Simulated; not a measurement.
# Pb (Fm-3m): a series of runs, part 2 of 2

Earlier steps stand in the parts before.

### Step 4. Band structure, revPBE

Contents of input.yaml:

```yaml
crystal:
  lattice:
    - [0.0, 2.47502, 2.47502]
    - [2.47502, 0.0, 2.47502]
    - [2.47502, 2.47502, 0.0]
  atoms:
    - { symbol: Pb, position: [0.0, 0.0, 0.0] }
hamiltonian:
  xc: revpbe
  pseudopotentials: { kind: paw }
kpoints:
  mp_grid: { grid: [9, 9, 9] }
  band_path:
    path:
      - [[0.0, 0.0, 0.0], [0.5, 0.0, 0.5], [0.5, 0.25, 0.75], [0.375, 0.375, 0.75], [0.0, 0.0, 0.0], [0.5, 0.5, 0.5], [0.625, 0.25, 0.625], [0.5, 0.25, 0.75], [0.5, 0.5, 0.5], [0.375, 0.375, 0.75]]
      - [[0.625, 0.25, 0.625], [0.5, 0.0, 0.5]]
    npoints: 14
scf:
  occupations: { method: fermi_dirac, width: 0.05 }
  n_extra_bands: 6
output:
  forces: true
  stress: true
  eigenvalues: true
  fatbands: false
  write_density: true
  write_potential: true
  elf: true
  volumetric_format: npy
```

Potentials or basis: built-in PAW.

Command:

```bash
> dft run input.yaml --threads 2 --pin off --max-ram 5632MiB --backend cpu --events-out ev --progress --plain --runs-dir out
```

The log of the run:

```text
Warning: RAYON_NUM_THREADS=2 ignored (pool sized by the plan → 2); use --threads N
scf.n_extra_bands = 6 over 7 filled bands (N_el = 14.0): the run solves 13 bands
Engine: dft, aarch64-unknown-linux-gnu
Pseudopotentials: kind: paw
Pseudopotential: Pb, paw, valence charge 14, recommended cutoff 420 eV (normal), Pb.paw
Functional definition: revPBE
  parameter kappa = 1.245
  parameter beta = 0.06672455060314922
  exchange = pbe_x(kappa = kappa, mu = beta*pi^2/3)
  correlation = pbe_c(beta = beta)
Crystal: 1 atoms, lattice volume = 30.323 Å³
Basis set: ecut = 420 eV, 609 PW (Γ), exchange–correlation on 48×48×48 points (8 copies of the dense FFT grid, shifted against one another)
Bands: 13, of which v1, the nominal top of the filled ones, is band 7 counted from 1 (6 counted from 0)
Symmetry: 48 space group operations
Space group: Fm-3m (ITA 225), of the structure as read, at distance tolerance 3.1e-5 Å
k-points: 35 of 729
Non-local potential: Pb, projectors of the file, l = 0: 2, l = 1: 2, l = 2: 2, l = 3: 2
PAW form: soft (Blöchl's): semilocal exchange-correlation on the pseudo side does not see the compensation charge
PAW frozen core: Pb, regenerated for the run's functional, and the local potential with it (the file was generated under x = pbe(κ = 0.804, μ = 0.2195149727645171), c = pbe(β = 0.06672455060314922))
PAW one-centre angular grid: Pb, 590 points (default); XC on 64 Gauss nodes
Initial density: superposition of atomic densities (neutral atoms: chi_scale 0, normalization atom), corrected by the library's trained network
Initial wavefunctions: pseudopotential atomic-orbital guess
Functional: x = revpbe(κ = 1.245, μ = 0.2195149727645171), c = pbe(β = 0.06672455060314922)
SCF iter   1: F=—  HF=-11917.271308 eV  |F-HF|=—  |Δ(HF+E_count)|=         —  Δρ=1.42e-3  dr2=5.34e-4  ethr=1.77e-3  ⟨swp⟩=6.1  Hψ=2962  notcnv=0  defer=4
preconditioner: auto → none  [insulator: Δε(μ)=0.229 eV  Ē_g=22.684 eV  σ=0.050 eV  W_gap=0.52  n_scr=8 (ndim 8)  ℏωp=25.2 eV  f_vac=0.000  D(μ)=0.39/eV (n_scr^D=0)  ε∞_Penn≈2.2]
SCF iter   2: F=—  HF=-11917.270756 eV  |F-HF|=—  |Δ(HF+E_count)|=   5.52e-4  Δρ=2.67e-4  dr2=1.90e-5  ethr=3.81e-6  ⟨swp⟩=2.0  Hψ=980  notcnv=0  defer=18
SCF iter   3: F=—  HF=-11917.270770 eV  |F-HF|=—  |Δ(HF+E_count)|=   1.46e-5  Δρ=1.45e-4  dr2=4.27e-6  ethr=1.36e-7  ⟨swp⟩=2.6  Hψ=641  notcnv=0  defer=18
iter 4 did not close the SCF: its close was put off for the readings that it lacked (scf_convergence_deferred on its scf_iter line)
SCF iter   4: F=-11917.270777 eV  HF=-11917.270777 eV  |F-HF|=8.02e-8  |Δ(HF+E_count)|=   7.26e-6  Δρ=1.39e-5  dr2=8.60e-8  ethr=3.05e-8  ⟨swp⟩=2.2  Hψ=490  notcnv=0  defer=18
iter 5 did not close the SCF: its close was put off for the readings that it lacked (scf_convergence_deferred on its scf_iter line)
SCF iter   5: F=-11917.270777 eV  HF=-11917.270777 eV  |F-HF|=5.46e-9  |Δ(HF+E_count)|=   3.84e-8  Δρ=5.24e-6  dr2=8.88e-9  ethr=6.15e-10  ⟨swp⟩=2.8  Hψ=695  notcnv=0  defer=18
SCF iter   6: F=-11917.270777 eV  HF=-11917.270777 eV  |F-HF|=2.58e-10  |Δ(HF+E_count)|=   1.51e-9  Δρ=8.86e-7  dr2=2.42e-10  ethr=6.35e-11  ⟨swp⟩=9.1  Hψ=2867  notcnv=0
SCF 1 converged in 6 iterations: F = -11917.270777 eV  dr2 = 2.42e-10
NSCF: frozen V_eff on 142 k-points
SCF converged after 6 iterations
Free energy (F): -11917.270777 eV
Harris-Foulkes:  -11917.270777 eV  (|F-HF|=2.58e-10)
Internal energy: -11917.267679 eV  (E = F + TS)
E sigma→0 (E₀):  -11917.269228 eV
Entropy (-TS):   -0.003099 eV (-3.099 meV/atom)
Fermi energy:    10.914910 eV
--- Per-component energies (eV) ---
  E_band       = -35.947417
  E_kinetic    = 288.987235
  E_local      = -1015.078257  (includes V_loc(G=0)·N_el)
  E_nonlocal   = 349.435480
  E_hartree    = 403.900367
  E_xc         = -221.101571
  E_vxc        = -132.400048  (∫ρ·V_xc dr)
  E_paw        = -10416.406568  (= ΣΔE_a)
  E_vpaw       = -334.693236  (= ΣTr[D̂ρ^β])
  E_aug_tail   = 0.000051  (compensation charges beyond the density's cutoff)
  E_ewald      = -1307.059754
  E_core_change = 0.055338  (= ΣΔE_core)
  E_smearing   = -0.003099  (= −TS)
  E_closure    = 0.000000  (closes the sum)
  Σ components = -11917.270777   (vs F -11917.270777, Δ=0.00e0)
--- Forces (eV/Å), atoms counted from 1 ---
  atom   1  Pb    -0.00000000     0.00000000     0.00000000
  max |Σ_I F_I| component: 4.93e-32 eV/Å
--- Stress (GPa, compression-positive) ---
        3.422042       0.000000       0.000000
        0.000000       3.422042       0.000000
        0.000000       0.000000       3.422042
  P = ⅓ Tr σ = 3.4220 GPa (34.220 kbar)
--- Band table (eV; the first three rows and the last of 35) ---
  k-point 0: bands = ["-6.0706", "-6.0706", "-6.0706", "-5.9315", "-5.9315", "-0.6867", "18.4949", "18.4949", "18.4949", "20.7856", "22.3774", "23.5259", "23.5259"]
  k-point 1: bands = ["-6.0711", "-6.0542", "-6.0542", "-5.9316", "-5.9316", "-0.4486", "16.1156", "18.2110", "18.2110", "20.3989", "23.3506", "24.0322", "24.0322"]
  k-point 2: bands = ["-6.0762", "-6.0349", "-6.0349", "-5.9089", "-5.9089", "0.2640", "12.6443", "17.6097", "17.6097", "20.0585", "22.8878", "23.6531", "23.6531"]
  k-point 34: bands = ["-6.0629", "-6.0490", "-5.9684", "-5.8787", "-5.7742", "4.2701", "9.2404", "10.1869", "11.8362", "21.3415", "22.4074", "23.3749", "25.3530"]
```

bands.tsv:

```text
# k_distance	band_0	band_1	band_2	band_3	band_4	band_5	band_6	band_7	band_8	band_9	band_10	band_11	band_12
# fermi_ev = 10.914910
# lock_threshold_ev = 1e-6
# [0, 0, 0] at k_distance = 0.000000
# [0.5, 0, 0.5] at k_distance = 1.269320
[... 153 lines left out ...]
8.019796	-17.137757	-17.052414	-16.729116	-16.687790	-16.681803	-6.540396	-3.048805	1.583351	2.278190	5.832823	7.234493	18.051547	19.938104
8.051851	-17.142119	-17.055503	-16.726685	-16.683665	-16.680265	-6.544049	-3.084859	1.826408	2.244107	5.722218	7.019114	18.157029	20.143295
8.083906	-17.145337	-17.057650	-16.724921	-16.680680	-16.679163	-6.546941	-3.110653	2.023403	2.219716	5.613310	6.872124	18.236045	20.302943
8.115961	-17.147309	-17.058918	-16.723852	-16.678882	-16.678501	-6.548788	-3.126146	2.154073	2.205064	5.530770	6.788777	18.285072	20.405046
8.148016	-17.147974	-17.059339	-16.723498	-16.678280	-16.678280	-6.549422	-3.131313	2.200177	2.200177	5.499697	6.762027	18.301701	20.440270
```

rho_z.tsv:

```text
# z_ang	rho[e/angstrom^3]
# format = dft-planar-average/11
# lattice	0.000000000	2.475020000	2.475020000
# lattice	2.475020000	0.000000000	2.475020000
# lattice	2.475020000	2.475020000	0.000000000
# sites	1
# site	82	0.000000000	0.000000000	0.000000000
0.000000	1.084101e0
0.145842	1.041891e0
0.291684	9.279351e-1
0.437526	7.722688e-1
0.583368	6.069043e-1
0.729210	4.560814e-1
[... 16 lines left out ...]
3.208523	9.279351e-1
3.354365	1.041891e0
```

Run time: 1.4 s. Hardware: 2 threads of Arm Neoverse V1, shared host; peak memory 0.29 GiB.

What came out:

```
Free energy            : -11917.2708 eV
Pressure               : 3.4 GPa
Band gap on the k mesh : none (metal or under the smearing width)
```

Levels at the corners of the path, in eV from the Fermi level:
| point | band 3 | band 4 | band 5 | band 6 | band 7 | band 8 | band 9 | band 10 | band 11 | band 12 |
| --- | --- | --- | --- | --- | --- | --- | --- | --- | --- | --- |
| Γ | -16.99 | -16.85 | -16.85 | -11.60 | 7.58 | 7.58 | 7.58 | 9.87 | 11.46 | 12.61 |
| X | -16.72 | -16.68 | -16.68 | -6.55 | -3.13 | 2.20 | 2.20 | 5.50 | 6.76 | 18.30 |
| W | -16.93 | -16.80 | -16.68 | -6.44 | -1.23 | -1.23 | 0.40 | 11.00 | 12.29 | 12.29 |
| K | -16.78 | -16.78 | -16.72 | -6.63 | -2.14 | -1.09 | 3.13 | 6.59 | 11.48 | 16.33 |
| Γ | -16.99 | -16.85 | -16.85 | -11.60 | 7.58 | 7.58 | 7.58 | 9.87 | 11.46 | 12.61 |
| L | -16.97 | -16.71 | -16.71 | -7.97 | -4.07 | 5.74 | 5.74 | 9.35 | 9.59 | 11.33 |
| U | -16.78 | -16.78 | -16.72 | -6.63 | -2.14 | -1.09 | 3.13 | 6.59 | 11.48 | 16.33 |
| W | -16.93 | -16.80 | -16.68 | -6.44 | -1.23 | -1.23 | 0.40 | 11.00 | 12.29 | 12.29 |
| L | -16.97 | -16.71 | -16.71 | -7.97 | -4.07 | 5.74 | 5.74 | 9.35 | 9.59 | 11.33 |
| K | -16.78 | -16.78 | -16.72 | -6.63 | -2.14 | -1.09 | 3.13 | 6.59 | 11.48 | 16.33 |
| U | -16.78 | -16.78 | -16.72 | -6.63 | -2.14 | -1.09 | 3.13 | 6.59 | 11.48 | 16.33 |
| X | -16.72 | -16.68 | -16.68 | -6.55 | -3.13 | 2.20 | 2.20 | 5.50 | 6.76 | 18.30 |

Caveat: spin-orbit coupling is left out, which moves the levels of the heavy elements; the PAW data sets come from PBE, with cores solved anew for the run's functional, which leaves a small shift of forces and pressure.

### Step 5. Band structure, BLYP

Changes to input.yaml since step 4:

```diff
@@ -8,3 +8,3 @@
 hamiltonian:
-  xc: revpbe
+  xc: blyp
   pseudopotentials: { kind: paw }
```

Command:

```bash
> dft run input.yaml --threads 2 --pin off --max-ram 5632MiB --backend cpu --events-out ev --progress --plain --runs-dir out
```

Wall time 1.5 s (2 threads of Arm Neoverse V1, shared host); peak memory 0.29 GiB.

The run converged. Its results:

```yaml
Free_energy: -11934.5915 eV
Pressure: 5.9 GPa
Band_gap_on_the_k_mesh: none (metal or under the smearing width)
```

Levels at the corners of the path, in eV from the Fermi level:
```csv
point,band 5,band 6,band 7,band 8,band 9,band 10
Γ,-16.85,-11.68,7.34,7.34,7.34,10.18
X,-16.68,-6.78,-3.09,2.11,2.11,5.88
W,-16.68,-6.69,-1.21,-1.21,0.50,11.13
K,-16.72,-6.87,-2.11,-1.02,3.02,6.92
Γ,-16.85,-11.68,7.34,7.34,7.34,10.18
L,-16.72,-8.15,-3.98,5.53,5.53,9.73
U,-16.72,-6.87,-2.11,-1.02,3.02,6.92
W,-16.68,-6.69,-1.21,-1.21,0.50,11.13
L,-16.72,-8.15,-3.98,5.53,5.53,9.73
K,-16.72,-6.87,-2.11,-1.02,3.02,6.92
U,-16.72,-6.87,-2.11,-1.02,3.02,6.92
X,-16.68,-6.78,-3.09,2.11,2.11,5.88
```

Caveat: spin-orbit coupling is left out, which moves the levels of the heavy elements; the PAW data sets come from PBE, with cores solved anew for the run's functional, which leaves a small shift of forces and pressure.

### Step 6. Band structure, r2SCAN

Changes to input.yaml since step 5:

```diff
@@ -8,3 +8,3 @@
 hamiltonian:
-  xc: blyp
+  xc: r2scan
   pseudopotentials: { kind: paw }
@@ -24,6 +24,2 @@
   eigenvalues: true
-  fatbands: false
-  write_density: true
-  write_potential: true
-  elf: true
-  volumetric_format: npy
+  fatbands: true
```

Potentials or basis: built-in PAW.

Command:

```bash
> dft run input.yaml --threads 2 --pin off --max-ram 5632MiB --backend cpu --events-out ev --progress --plain --runs-dir out
```

Wall time 3.7 s (2 threads of Arm Neoverse V1, shared host); peak memory 0.36 GiB.

Results (log left out):

| Item | Value |
| --- | --- |
| Free energy | -11920.8716 eV |
| Pressure | 1.1 GPa |
| Band gap on the k mesh | none (metal or under the smearing width) |

Levels at the corners of the path, in eV from the Fermi level:
| point | band 4 | band 5 | band 6 | band 7 | band 8 | band 9 | band 10 | band 11 |
| --- | --- | --- | --- | --- | --- | --- | --- | --- |
| Γ | -17.46 | -17.46 | -12.12 | 7.90 | 7.90 | 7.90 | 10.51 | 12.48 |
| X | -17.28 | -17.28 | -6.79 | -3.30 | 2.29 | 2.29 | 6.08 | 7.18 |
| W | -17.41 | -17.28 | -6.68 | -1.30 | -1.30 | 0.53 | 11.70 | 12.97 |
| K | -17.39 | -17.32 | -6.89 | -2.26 | -1.08 | 3.26 | 7.13 | 12.15 |
| Γ | -17.46 | -17.46 | -12.12 | 7.90 | 7.90 | 7.90 | 10.51 | 12.48 |
| L | -17.32 | -17.32 | -8.30 | -4.22 | 5.97 | 5.97 | 10.07 | 10.23 |
| U | -17.39 | -17.32 | -6.89 | -2.26 | -1.08 | 3.26 | 7.13 | 12.15 |
| W | -17.41 | -17.28 | -6.68 | -1.30 | -1.30 | 0.53 | 11.70 | 12.97 |
| L | -17.32 | -17.32 | -8.30 | -4.22 | 5.97 | 5.97 | 10.07 | 10.23 |
| K | -17.39 | -17.32 | -6.89 | -2.26 | -1.08 | 3.26 | 7.13 | 12.15 |
| U | -17.39 | -17.32 | -6.89 | -2.26 | -1.08 | 3.26 | 7.13 | 12.15 |
| X | -17.28 | -17.28 | -6.79 | -3.30 | 2.29 | 2.29 | 6.08 | 7.18 |

Caveat: spin-orbit coupling is left out, which moves the levels of the heavy elements; the PAW data sets come from PBE, with cores solved anew for the run's functional, which leaves a small shift of forces and pressure.

### Step 7. Summary

| level | spin | k mesh | cutoff (eV) | gap on the mesh (eV) | pressure (GPa) |
| --- | --- | --- | --- | --- | --- |
| PBEsol | SOC, no magnetisation | 7 × 7 × 7 | 420 | none | -0.1 |
| RPBE | off | 9 × 9 × 9 | 420 | none | 3.9 |
| revPBE | off | 9 × 9 × 9 | 420 | none | 3.4 |
| BLYP | off | 9 × 9 × 9 | 420 | none | 5.9 |
| r2SCAN | off | 9 × 9 × 9 | 500 | none | 1.1 |

Alike in all rows: task band structure; potentials or basis built-in PAW; cell as given; smearing fermi-dirac 0.05 eV.

Every run on the cell as given and a fine mesh finds a metal. The pressure there spans -0.1 GPa (PBEsol) to 5.9 GPa (BLYP); a positive pressure means that this level wants a larger cell, a negative one a smaller.

Caveats: the PAW data sets come from PBE, with cores solved anew for the run's functional, which leaves a small shift of forces and pressure; spin-orbit coupling is left out, which moves the levels of the heavy elements (some runs).

Absolute energies hang on the potentials; compare differences alone.
